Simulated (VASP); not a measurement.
Input of a VASP 6.6.1 run:

The input INCAR:

```
SYSTEM = ScAl
ALGO = Normal
EDIFF = 1E-6
ENCUT = 520
GGA = PE
ISIF = 2
ISMEAR = 0
LASPH = .True.
LCHARG = .True.
LELF = .True.
LREAL = .False.
LVHAR = .True.
LWAVE = .False.
NBANDS = 14
NELM = 80
PREC = Accurate
SIGMA = 0.1
```

KPOINTS

```
k-points
0
Gamma
  12 12 12
  0 0 0
```

POSCAR

```
ScAl
1.0
    3.1763534487      0.0000000000      0.0000000000
    0.0000000000      3.1763534487      0.0000000000
    0.0000000000      0.0000000000      3.1763534487
Sc Al
1 1
Direct
    0.5000000000      0.5000000000      0.5000000000
    0.0000000000      0.0000000000      0.0000000000
```

Potentials or basis: VASP PAW PBE potentials, release 64 (Sc_sv, Al).

Command:

```sh
$ cat potpaw_PBE.64/Sc_sv/POTCAR potpaw_PBE.64/Al/POTCAR > POTCAR
$ mpirun -np 1 vasp_std > vasp.out
```

Q: Estimate the band gap on the k mesh.

A: None (metal or under the smearing width).

Q: Predict the pressure.

A: 20.7 GPa.

Caveat: so large a pressure means that the cell lies far from this level's equilibrium, or that cutoff or potentials fall short.

The PBE single point behind this (2 atoms in its input) took 20 s on one MPI rank of Intel Xeon Platinum 8488C (Sapphire Rapids). The host was shared with other jobs.
